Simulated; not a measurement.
Cell and atoms are relaxed with the symmetry kept. Start:

```
Ga Sn
1.0
     0.00000    3.70596    3.70596
     3.70596    0.00000    3.70596
     3.70596    3.70596    0.00000
Ga Sn
1 3
Direct
  0.00000 0.00000 0.00000
  0.25000 0.25000 0.25000
  0.75000 0.75000 0.75000
  0.50000 0.50000 0.50000
```

Method: DFT PBE, scalar-relativistic, plane waves, PAW.

Plane waves to 420 eV, a k mesh through Γ of 10×10×10 on the computed 4-atom cell and Gaussian smearing (0.10 eV); no spin polarisation.

Question: What does it relax to?

Answer: The volume increases by 0.39 Å³/atom to 25.84 Å³/atom, and the energy falls by 0.9 meV/atom. Final structure:
```cif
data_structure
_symmetry_space_group_name_H-M 'P 1'
_symmetry_Int_Tables_number 1
_cell_length_a 5.2675
_cell_length_b 5.2675
_cell_length_c 5.2675
_cell_angle_alpha 60.000
_cell_angle_beta 60.000
_cell_angle_gamma 60.000
_cell_volume 103.35
loop_
_atom_site_label
_atom_site_type_symbol
_atom_site_fract_x
_atom_site_fract_y
_atom_site_fract_z
_atom_site_occupancy
Ga1 Ga 0.00000 0.00000 0.00000 1
Sn1 Sn 0.25000 0.25000 0.25000 1
Sn2 Sn 0.75000 0.75000 0.75000 1
Sn3 Sn 0.50000 0.50000 0.50000 1
```

Course of the relaxation (steps run on the plane waves of an earlier cell, and the basis is chosen afresh near the end, so energy and pressure can step there; trial steps that raised the energy were taken back; energies are free energies):

```csv
step,E − E_final (meV/atom),P (GPa),V (Å³/atom)
1,0.9,0.75,25.45
2,0.1,-0.16,25.92
3,0.1,0.00,25.84
4,0.0,-0.01,25.84
```

Time and hardware: a run of the PBE cell relaxation behind this (4 atoms in its input) took 54 s of wall time on one thread of Arm Neoverse V1. Launch command: `dft run input.yaml --threads 1 --pin off --max-ram 2560MiB --backend cpu --events-out ev --progress --plain --runs-dir out`. The host was shared, and the program was a development build.
